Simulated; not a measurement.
**BaTe: the effect of functional**

Crystal: BaTe.

```
CELL_PARAMETERS angstrom
0.00000 3.41000 3.41000
3.41000 0.00000 3.41000
3.41000 3.41000 0.00000
ATOMIC_POSITIONS crystal
Ba 0.00000 0.00000 0.00000
Te 0.50000 0.50000 0.50000
```

Alike in all runs:

| Quantity | Value |
| --- | --- |
| Program | unnamed code |
| Task | band structure |
| Potentials or basis | all-electron LAPW, scalar-relativistic |
| Cutoff | 136 eV (chosen from the basis error) |
| Basis error allowed | 0.001 eV/atom |
| k mesh | 7 × 7 × 7 |
| Occupations | fermi-dirac, width 0.05 eV |
| Spin | no spin polarisation |

Question: One run gave: gap on the mesh 1.83 eV; pressure 4.1 GPa. Which functional did it use?
A. r2SCAN
B. LDA
C. PBEsol

Answer: A.

```tsv
functional	gap on the mesh (eV)	pressure (GPa)
PBEsol	1.39	1.9
LDA	1.36	0.8
r2SCAN	1.83	4.1
```

Caveats: spin-orbit coupling is left out, which moves the levels of the heavy elements.

A k mesh can miss the band edges.

Wall times with 2 atoms in the input: LDA band structure, 19 s; PBEsol band structure, 20 s; r2SCAN band structure, 24 s. They ran on one thread of Arm Neoverse N1. Each time covers all that its run computed. The hosts were shared, so the times are rough. The program was a development build.
